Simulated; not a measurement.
# MgS3 (Pmm2): reference runs

How does MgS3 come out in PBEsol? The cell is run as given and disturbed.

Program: an electronic-structure code. These are calculated values, not measurements. Logs are shortened: lines on timing, memory, paths and dates and some standing lists are left out, and cuts for length are marked.

### 1 Starting point

Symmetry: Pmm2, No. 25, orthorhombic system. The conventional cell has a = 4.231 Å, b = 4.830 Å, c = 3.664 Å, α = 90.00°, β = 90.00°, γ = 90.00°. S (site symmetry mm2) is surrounded by 2 S at 2.44 Å and 2 Mg at 2.69 Å. S (site symmetry mm2) has 2 S at 2.25 Å and 2 Mg at 2.56 Å as nearest neighbours. Around S (site symmetry mm2) lie 4 S at 2.25 to 2.44 Å. Mg (site symmetry mm2) has 6 S at 2.56 to 2.91 Å as nearest neighbours.

The cell comes from a database or a generator and needn't be the stable form of this composition.

### 2 Single point, PBEsol

Input file input.yaml:

```yaml
crystal:
  lattice:
    - [4.23063406, 0.0, 0.0]
    - [0.0, 4.83044563, 0.0]
    - [0.0, 0.0, 3.66443496]
  atoms:
    - { symbol: S, position: [0.5, 0.5, 0.65472022] }
    - { symbol: S, position: [0.0, 0.0, 0.34525177] }
    - { symbol: S, position: [0.5, 0.0, 0.55686382] }
    - { symbol: Mg, position: [0.0, 0.5, 0.10983519] }
kpoints:
  mp_grid: { grid: [6, 6, 7] }
scf:
  occupations: { method: fermi_dirac, width: 0.05 }
hamiltonian:
  xc: pbesol
  pseudopotentials: { kind: all_electron, lapw: { basis_error: 0.001 } }
output:
  forces: true
  stress: true
  eigenvalues: true
  populations: true
```

Potentials or basis: all-electron LAPW, scalar-relativistic.

Run with:

```console
$ dft run input.yaml --threads 2 --pin off --max-ram 8192MiB --backend cpu --events-out ev --progress --plain --runs-dir out
```

What it wrote:

```text
Warning: RAYON_NUM_THREADS=2 ignored (pool sized by the plan → 2); use --threads N
S: projections on atomic orbitals take those of the free atom 1s2 2s2 2p6 3s2 3p4, of charge +0.00 (hamiltonian.pseudopotentials.projection_atoms)
Mg: projections on atomic orbitals take those of the free atom 1s2 2s2 2p6 3s2, of charge +0.00 (hamiltonian.pseudopotentials.projection_atoms)
LAPW: plane waves up to 7.822 Å⁻¹, error target 1.0e-3 eV per atom; small_component_spin mean_spin; Mg in spheres of 1.204 Å, 10 of its electrons in bands, Dirac shells []; S in spheres of 1.126 Å, 14 of its electrons in bands, Dirac shells [] (how accurate: hamiltonian.pseudopotentials.lapw.basis_error, Limitations)
Engine: dft, aarch64-unknown-linux-gnu
Pseudopotentials: kind: all_electron
Pseudopotential: S, LAPW, valence charge 14, lapw/all_electron/scalar/gaussian/S, Koelling and Harmon's equation, gaussian nucleus
Pseudopotential: Mg, LAPW, valence charge 10, lapw/all_electron/scalar/gaussian/Mg, Koelling and Harmon's equation, gaussian nucleus
Functional definition: PBEsol
  exchange = pbesol_x
  correlation = pbesol_c
Crystal: 4 atoms, lattice volume = 74.886 Å³
Basis set: ecut = 233.13178578550517 eV, 583 PW (Γ), exchange–correlation at level 2
Bands: 32, of which v1, the nominal top of the filled ones, is band 26 counted from 1 (25 counted from 0)
Symmetry: 4 space group operations
Space group: Pmm2 (ITA 25), of the structure as read, at distance tolerance 4.2e-5 Å
k-points: 64 of 252 (time reversal used)
Non-local potential: S, projectors of the file, none
Non-local potential: Mg, projectors of the file, none
Initial density: superposition of atomic densities (chi_scale 0.1, normalization cell, long waves kept (reshape's long-wave potential 0.04 eV rms))
Initial wavefunctions: plane waves of lowest kinetic energy (no species holds an atomic orbital)
Functional: x = pbesol(κ = 0.804, μ = 0.12345679012345678), c = pbesol(β = 0.046)
iter 1 solved again at ethr=1.94e-3 eV; its pass at ethr=1.00e-1 eV (dr2=1.01e0 eV) is discarded
SCF iter   1: F=—  HF=-37978.665498 eV  |F-HF|=—  |Δ(HF+E_count)|=         —  Δρ=3.13e-2  dr2=1.01e0  ethr=1.94e-3  ⟨swp⟩=2.0  Hψ=14159  notcnv=0
preconditioner: auto → Resta (q_TF=auto, 2.567 Å⁻¹)  ε∞=4.1  [insulator: Δε(μ)=1.376 eV  Ē_g=10.854 eV  σ=0.050 eV  W_gap=1.00  n_scr=18 (ndim 8)  ℏωp=19.2 eV  f_vac=0.000  D(μ)=0.00/eV (n_scr^D=0)  ε∞_Penn≈4.1]
SCF iter   2: F=—  HF=-37978.391303 eV  |F-HF|=—  |Δ(HF+E_count)|=   2.74e-1  Δρ=1.68e-2  dr2=2.78e-1  ethr=1.93e-3  ⟨swp⟩=2.0  Hψ=5934  notcnv=0
SCF iter   3: F=—  HF=-37978.326918 eV  |F-HF|=—  |Δ(HF+E_count)|=   6.44e-2  Δρ=5.72e-3  dr2=4.00e-2  ethr=5.34e-4  ⟨swp⟩=2.2  Hψ=5909  notcnv=0
iter 4 solved again at ethr=4.34e-6 eV; its pass at ethr=7.68e-5 eV (dr2=2.26e-3 eV) is discarded
SCF iter   4: F=—  HF=-37978.321936 eV  |F-HF|=—  |Δ(HF+E_count)|=         —  Δρ=1.37e-3  dr2=2.25e-3  ethr=4.34e-6  ⟨swp⟩=2.0  Hψ=10037  notcnv=0
the basis was enlarged: its passes take 389.1 KiB over the memory plan, 2 of 2 planned eigensolver slots
SCF iter   5: F=—  HF=-37978.322044 eV  |F-HF|=—  |Δ(HF+E_count)|=   1.08e-4  Δρ=2.72e-4  dr2=6.41e-5  ethr=4.32e-6  ⟨swp⟩=3.0  Hψ=5836  notcnv=0
SCF iter   6: F=—  HF=-37978.322042 eV  |F-HF|=—  |Δ(HF+E_count)|=   1.86e-6  Δρ=9.61e-5  dr2=1.02e-5  ethr=1.23e-7  ⟨swp⟩=3.0  Hψ=5646  notcnv=0
SCF iter   7: F=—  HF=-37978.322042 eV  |F-HF|=—  |Δ(HF+E_count)|=   1.42e-7  Δρ=2.45e-5  dr2=8.41e-7  ethr=1.97e-8  ⟨swp⟩=3.0  Hψ=5689  notcnv=0
SCF iter   8: F=-37978.322042 eV  HF=-37978.322042 eV  |F-HF|=7.42e-10  |Δ(HF+E_count)|=   1.59e-7  Δρ=8.82e-6  dr2=7.80e-8  ethr=1.62e-9  ⟨swp⟩=3.0  Hψ=5863  notcnv=0
SCF 1 converged in 8 iterations: F = -37978.322042 eV  dr2 = 7.80e-8
SCF converged after 8 iterations
Free energy (F): -37978.322042 eV
Harris-Foulkes:  -37978.322042 eV  (|F-HF|=7.42e-10)
Internal energy: -37978.322042 eV  (E = F + TS)
E sigma→0 (E₀):  -37978.322042 eV
Entropy (-TS):   -0.000000 eV (-0.000 meV/atom)
Fermi energy:    8.076198 eV
--- Per-component energies (eV) ---
  E_band       = -4089.426775
  E_kinetic    = 38116.409645
  E_xc         = -2476.300683
  E_electrostatic = -73618.431004  (all electrons and nuclei)
  E_smearing   = -0.000000  (= −TS)
  E_closure    = 0.000000  (closes the sum)
  E_atoms      = -37961.421622  (free atoms, spherical and without spin; not in F)
  Σ components = -37978.322042   (vs F -37978.322042, Δ=0.00e0)
  Basis errors (estimates in eV, not in F): energy 5.6e-4 per atom: plane waves 5.2e-4 (3.1e-4 summed), levels above the bands 2.8e-50, relativity 3.7e-8, radial functions 4.0e-5, core shells 2.3e-10; eigenvalues (radial functions only) 1.9e-5; not estimated: angular momenta, meshes, grids; target (lapw.basis_error) 1.0e-3; muffin-tin radii Mg 1.204 Å, S 1.126 Å
--- Forces (eV/Å), atoms counted from 1 ---
  atom   1  S      0.00000000     0.00000000    -0.00782664
  atom   2  S      0.00000000     0.00000000     0.03535985
  atom   3  S      0.00000000     0.00000000     0.03027333
  atom   4  Mg     0.00000000     0.00000000    -0.05780214
  max |Σ_I F_I| component: 4.40e-6 eV/Å
--- Stress (GPa, compression-positive) ---
       -2.257488       0.000000       0.000000
        0.000000      -1.915065       0.000000
        0.000000       0.000000      -1.206101
  P = ⅓ Tr σ = -1.7929 GPa (-17.929 kbar)
--- Band table (eV; the first three rows and the last of 64) ---
  k-point 0: bands = ["-198.5799", "-197.9985", "-197.7667", "-143.7417", "-143.6971", "-143.5272", "-143.1977", "-142.9983", "-142.9878", "-142.9486", "-142.7815", "-142.7589", "-68.2919", "-35.2500", "-35.2361", "-35.2236", "-8.5631", "-4.7668", "-1.9613", "0.3500", "0.4477", "4.8902", "5.2029", "5.2220", "5.6322", "7.2165", "8.8186", "11.4998", "11.5222", "12.1257", "12.7830", "14.3459"]
  k-point 1: bands = ["-198.5799", "-197.9985", "-197.7667", "-143.7417", "-143.6971", "-143.5272", "-143.1977", "-142.9983", "-142.9878", "-142.9486", "-142.7815", "-142.7589", "-68.2919", "-35.2507", "-35.2361", "-35.2236", "-8.4837", "-4.7511", "-1.9546", "0.4146", "0.5317", "3.9094", "5.1751", "5.2407", "5.8464", "6.9132", "9.3380", "11.0339", "11.3696", "12.2851", "13.3295", "14.4806"]
  k-point 2: bands = ["-198.5799", "-197.9985", "-197.7667", "-143.7417", "-143.6971", "-143.5272", "-143.1977", "-142.9983", "-142.9878", "-142.9486", "-142.7815", "-142.7589", "-68.2918", "-35.2520", "-35.2359", "-35.2235", "-8.2903", "-4.7386", "-1.9357", "0.5689", "0.7380", "2.8536", "5.0334", "5.1296", "5.3189", "6.6573", "10.1742", "10.2018", "11.0766", "12.7143", "13.5146", "14.0553"]
  k-point 63: bands = ["-198.5799", "-197.9985", "-197.7667", "-143.7417", "-143.6971", "-143.5272", "-143.1977", "-142.9983", "-142.9878", "-142.9486", "-142.7815", "-142.7589", "-68.2918", "-35.2529", "-35.2363", "-35.2235", "-6.2411", "-5.7806", "-5.1640", "2.3241", "2.4938", "2.5527", "3.2027", "4.8182", "6.5324", "6.8308", "9.2880", "9.3979", "10.9506", "14.2239", "14.7908", "14.8800"]
--- Löwdin populations: 4 sites ---
  site symbol       q [e]
     0      S     16.6849
     1      S     16.4473
     2      S     15.9295
     3     Mg     10.5946
  spilling = 0.005728 (of n_electrons = 60.000000)
```

Run time: 27 s. Hardware: 2 threads of Arm Neoverse V2, shared host; peak memory 0.4 GiB.

Results:

| Property | Result |
| --- | --- |
| Free energy | -37978.3220 eV |
| Pressure | -1.8 GPa |
| Largest force | 0.058 eV/Å |
| Loewdin charges | S -0.68, -0.45, +0.07; Mg +1.41 e |

Forces on the atoms (eV/Å):
```
S    0.000  0.000 -0.008
S    0.000  0.000  0.035
S    0.000  0.000  0.030
Mg   0.000  0.000 -0.058
```

Caveat: the atomic charges don't sum to the cell's charge.

### 3 Equation of state, PBEsol

Potentials or basis: all-electron LAPW, scalar-relativistic.

No new run: the results of the series are fitted here.

What came out:

| Quantity | Value |
| --- | --- |
| Equilibrium volume | 18.26 Å³/atom |
| Bulk modulus at fixed shape and positions | 76 GPa |
| Pressure derivative of the bulk modulus | 4.1 |

Energy against volume, from the lowest point:
| volume (Å³/atom) | energy (meV/atom) |
| --- | --- |
| 17.598 | 5.94 |
| 17.973 | 1.00 |
| 18.347 | 0.00 |
| 18.721 | 2.55 |
| 19.096 | 8.28 |
| 19.470 | 16.89 |
| 19.845 | 28.10 |

Caveat: the cell was scaled at fixed shape and fractional positions, which overstates the stiffness of a crystal with free parameters, most of all of layers and chains.

### 4 Single point, PBEsol (atoms moved at random, drawn with an rms of 0.05 Å)

input.yaml: that of step 2 with these lines changed.

```diff
@@ -6,6 +6,6 @@
   atoms:
-    - { symbol: S, position: [0.5, 0.5, 0.65472022] }
-    - { symbol: S, position: [0.0, 0.0, 0.34525177] }
-    - { symbol: S, position: [0.5, 0.0, 0.55686382] }
-    - { symbol: Mg, position: [0.0, 0.5, 0.10983519] }
+    - { symbol: S, position: [0.503014, 0.509959, 0.637868] }
+    - { symbol: S, position: [-0.004455, 0.01179, 0.347579] }
+    - { symbol: S, position: [0.499388, 0.000579, 0.559513] }
+    - { symbol: Mg, position: [-0.006367, 0.495846, 0.110305] }
 kpoints:
```

Potentials or basis: all-electron LAPW, scalar-relativistic.

Run with:

```console
$ dft run input.yaml --threads 2 --pin off --max-ram 8192MiB --backend cpu --events-out ev --progress --plain --runs-dir out
```

What it wrote:

```text
Warning: RAYON_NUM_THREADS=2 ignored (pool sized by the plan → 2); use --threads N
S: projections on atomic orbitals take those of the free atom 1s2 2s2 2p6 3s2 3p4, of charge +0.00 (hamiltonian.pseudopotentials.projection_atoms)
Mg: projections on atomic orbitals take those of the free atom 1s2 2s2 2p6 3s2, of charge +0.00 (hamiltonian.pseudopotentials.projection_atoms)
LAPW: plane waves up to 7.872 Å⁻¹, error target 1.0e-3 eV per atom; small_component_spin mean_spin; Mg in spheres of 1.198 Å, 10 of its electrons in bands, Dirac shells []; S in spheres of 1.119 Å, 14 of its electrons in bands, Dirac shells [] (how accurate: hamiltonian.pseudopotentials.lapw.basis_error, Limitations)
Engine: dft, aarch64-unknown-linux-gnu
Pseudopotentials: kind: all_electron
[... 59 lines left out ...]
  k-point 1: bands = ["-198.5864", "-197.9819", "-197.7681", "-143.7482", "-143.7062", "-143.5306", "-143.1807", "-142.9843", "-142.9685", "-142.9526", "-142.7822", "-142.7582", "-68.3030", "-35.2602", "-35.2484", "-35.2346", "-8.5111", "-4.7330", "-1.9645", "0.4134", "0.4757", "3.8588", "5.1780", "5.2812", "5.8627", "6.9808", "9.3418", "10.9629", "11.6390", "12.2946", "13.3039", "14.2477"]
  k-point 2: bands = ["-198.5864", "-197.9819", "-197.7681", "-143.7482", "-143.7062", "-143.5306", "-143.1806", "-142.9843", "-142.9685", "-142.9526", "-142.7822", "-142.7582", "-68.3029", "-35.2615", "-35.2483", "-35.2345", "-8.3223", "-4.7075", "-1.9520", "0.5660", "0.6665", "2.8099", "5.0430", "5.1732", "5.3740", "6.7018", "10.0905", "10.2148", "11.3283", "12.6677", "13.3255", "14.1256"]
  k-point 127: bands = ["-198.5864", "-197.9819", "-197.7681", "-143.7482", "-143.7062", "-143.5306", "-143.1807", "-142.9843", "-142.9685", "-142.9526", "-142.7822", "-142.7582", "-68.3029", "-35.2625", "-35.2487", "-35.2345", "-6.3051", "-5.7583", "-5.1749", "2.3736", "2.3909", "2.6042", "3.2897", "4.9795", "6.2926", "6.8149", "9.2523", "9.4652", "10.7394", "14.2190", "14.8396", "15.0306"]
--- Löwdin populations: 4 sites ---
  site symbol       q [e]
     0      S     16.6823
     1      S     16.4480
     2      S     15.9279
     3     Mg     10.5952
  spilling = 0.005776 (of n_electrons = 60.000000)
```

Run time: 52 s. Hardware: 2 threads of Arm Neoverse V2, shared host; peak memory 0.57 GiB.

What came out:

| Quantity | Value |
| --- | --- |
| Free energy | -37978.2926 eV |
| Pressure | -1.7 GPa |
| Largest force | 0.549 eV/Å |
| Loewdin charges | S -0.68, -0.45, +0.07; Mg +1.40 e |

Forces in eV/Å, atoms in the order of the input:
```
S   -0.099 -0.083  0.219
S    0.068 -0.544  0.018
S    0.013  0.282 -0.125
Mg   0.018  0.345 -0.112
```

Stress tensor (GPa, compression positive):
```
-2.35 -0.02  0.00
-0.02 -1.32 -0.27
 0.00 -0.27 -1.33
```

Levels at points of the mesh, in eV from the Fermi level:
| k point | band 24 | band 25 | band 26 | band 27 | band 28 | band 29 |
| --- | --- | --- | --- | --- | --- | --- |
| (0.00, 0.00, 0.00) | -2.85 | -2.41 | -0.79 | 0.75 | 3.32 | 3.67 |
| (0.00, -0.50, 0.00) | -2.58 | -2.40 | -1.45 | -1.07 | 3.42 | 3.52 |
| (-0.50, 0.00, 0.00) | -3.57 | -1.78 | 0.98 | 1.23 | 3.37 | 3.67 |
| (-0.50, -0.50, 0.00) | -1.89 | -1.46 | -1.28 | 0.88 | 1.01 | 3.48 |

Caveat: the atomic charges don't sum to the cell's charge.

### 5 Overview

| task | cell | cutoff (eV) | pressure (GPa) | largest force (eV/Å) |
| --- | --- | --- | --- | --- |
| single point | as given | 233 | -1.8 | 0.06 |
| equation of state | as given | - | - | - |
| single point | atoms moved at random, drawn with an rms of 0.05 Å | 236 | -1.7 | 0.55 |

Alike in all rows: level PBEsol; potentials or basis all-electron LAPW, scalar-relativistic; no spin polarisation; k mesh 6 × 6 × 7; smearing fermi-dirac 0.05 eV; basis error allowed 0.001 eV/atom.

Caveats: the cell was scaled at fixed shape and fractional positions, which overstates the stiffness of a crystal with free parameters, most of all of layers and chains (some runs).

Compare energies only between runs with the same functional and basis.
